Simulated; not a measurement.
## PH₉N₂O₄: field gradients at two levels of theory

Cell: a Materials Project structure (computed, not necessarily an observed phase), atoms as given.

Space group P2_1/c (No. 14); a = 10.6943, b = 6.6439, c = 7.8455 Å, β = 111.10°.

| site | Wyckoff | site symmetry | x | y | z |
| --- | --- | --- | --- | --- | --- |
| H1 | 4e | 1 | 0.8358 | 0.3001 | 0.1022 |
| H5 | 4e | 1 | 0.4653 | 0.1194 | 0.3409 |
| H9 | 4e | 1 | 0.5883 | 0.9345 | 0.4024 |
| H13 | 4e | 1 | 0.8397 | 0.8700 | 0.3663 |
| H17 | 4e | 1 | 0.8106 | 0.4118 | 0.2816 |
| H21 | 4e | 1 | 0.8824 | 0.5453 | 0.1525 |
| H25 | 4e | 1 | 0.5270 | 0.0324 | 0.1865 |
| H29 | 4e | 1 | 0.6223 | 0.1802 | 0.3612 |
| H33 | 4e | 1 | 0.9675 | 0.3562 | 0.2978 |
| P | 4e | 1 | 0.7581 | 0.9032 | 0.0636 |
| N41 | 4e | 1 | 0.5510 | 0.0654 | 0.3226 |
| N45 | 4e | 1 | 0.8745 | 0.4043 | 0.2071 |
| O49 | 4e | 1 | 0.8715 | 0.7771 | 0.0344 |
| O53 | 4e | 1 | 0.6331 | 0.7737 | 0.0388 |
| O57 | 4e | 1 | 0.7276 | 0.0960 | 0.9462 |
| O61 | 4e | 1 | 0.8183 | 0.9825 | 0.2710 |

One atom of each set is listed.

First run. The numbers come from a DFT calculation (PBE, plane waves and PAW, scalar-relativistic, 420 eV cutoff, Γ-centred 2×3×3 k-points, Fermi–Dirac smearing 0.02 eV).

```
site  V_zz (10²¹ V/m²)     η
  H9              2.00  0.02
 H13              2.21  0.13
 H17              2.44  0.01
 H21              2.42  0.02
 H25              3.18  0.03
 H29              2.54  0.03
 H33              2.52  0.01
   P              3.02  0.29
 N41              0.87  0.90
 N45              0.46  0.20
 O49              8.33  0.25
 O53              8.60  0.13
 O57              8.68  0.12
 O61             11.21  0.83
```

Second run. The same atoms and settings, except that the functional is r2SCAN and the cutoff is 500 eV.

Question: Given the first result, estimate the second.

Answer: 

```tsv
site	V_zz	η	change of V_zz
H9	1.92	0.02	-0.08
H13	2.11	0.14	-0.10
H17	2.36	0.02	-0.08
H21	2.34	0.02	-0.08
H25	3.11	0.03	-0.07
H29	2.46	0.03	-0.08
H33	2.44	0.01	-0.08
P	3.20	0.29	+0.18
N41	0.90	0.88	+0.03
N45	0.47	0.26	+0.01
O49	8.54	0.24	+0.21
O53	8.72	0.12	+0.12
O57	8.82	0.12	+0.14
O61	11.39	0.85	+0.18
```

The largest change of V_zz is on O49, from 8.33 to 8.54. In per cent, |V_zz| changes by -5 to -2 on H, +6 on P, +4 on N, +1 to +3 on O (all sites that start above 0.5). The table leaves out 2 of the 16 sites, with |V_zz| up to 2.69; their tensors move by 0.08 at most along any direction. The statements above cover all sites.

The lattice is static: at room temperature ammonium may turn and average the couplings of its hydrogen.
For the second run: The largest force is 0.7 eV/Å, so the atoms aren't at the calculated equilibrium and relaxing them would move these values.

Of two timed runs behind this (inputs of 64 atoms), the shorter needed 1.8 min of wall time and the longer 2.8 min, on one thread of AMD EPYC 7R43 (Zen 3). Launch command: `dft run input.yaml --threads 1 --pin off --max-ram 2560MiB --backend cpu --events-out ev --progress --plain --runs-dir out`. The hosts were shared, and the program was a development build.
